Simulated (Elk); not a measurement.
Deep levels in FeSi$_{2}$

```
CELL_PARAMETERS angstrom
2.67941 0.00000 0.00000
0.00000 2.67941 0.00000
0.00000 0.00000 5.10487
ATOMIC_POSITIONS crystal
Fe 0.00000 0.00000 0.00000
Si 0.50000 0.50000 0.72860
Si 0.50000 0.50000 0.27140
```

Atoms are numbered in the order listed.

Conventional cell: a = 2.679 Å, b = 2.679 Å, c = 5.105 Å, α = 90.00°, β = 90.00°, γ = 90.00°. Fe (atom 1) is surrounded by 8 Si at 2.35 Å and 4 Fe at 2.68 Å. Around Si (atom 2) lie 5 Si at 2.33 to 2.68 Å and 4 Fe at 2.35 Å.

Structure from Materials Project entry mp-20738 (possibly hypothetical), not relaxed further.

Spin polarisation is left out, and whether a magnetic state lies lower isn't shown here.

Method: DFT, PBE, all-electron APW+lo, Dirac cores, scalar-relativistic bands (Elk 11.2.3 with local patches).

Sampling and basis: a Γ-centred 11×11×6 k mesh, Fermi–Dirac smearing of 0.0544 eV, R·Kmax = 8 on the mean sphere radius, lmax = 10, no spin polarisation; local orbitals for empty d or f shells were added to the species files; no run of a second program bears this one out, and levels, gaps and moments can depend on Elk's basis and start.

Levels are Kohn–Sham eigenvalues in eV below the Fermi level. Cores are solved by the Dirac equation on point nuclei, without Breit or QED terms; the bands are scalar-relativistic. These are initial-state values: measured binding energies are usually larger (except deep s levels of the heaviest atoms), while splittings and shifts carry over better.

Fe1 (sphere radius 2.12 bohr, 24.79 e inside): 1s 6990.8, 2s 812.73, 2p1/2 699.83, 2p3/2 687.35
Si2 (sphere radius 1.95 bohr, 11.67 e inside): 1s 1780.90, 2s 134.70, 2p1/2 91.18, 2p3/2 90.53

(1) What are the spin–orbit splittings of the core shells of Si2?

## Answers

(1) 2p 0.65 eV.

The Elk run behind this (3 atoms in its input) took 2.8 min of wall time on one thread of Arm Neoverse N1. Launch command: `OMP_NUM_THREADS=1 elk`. The host was shared, so the time is rough.
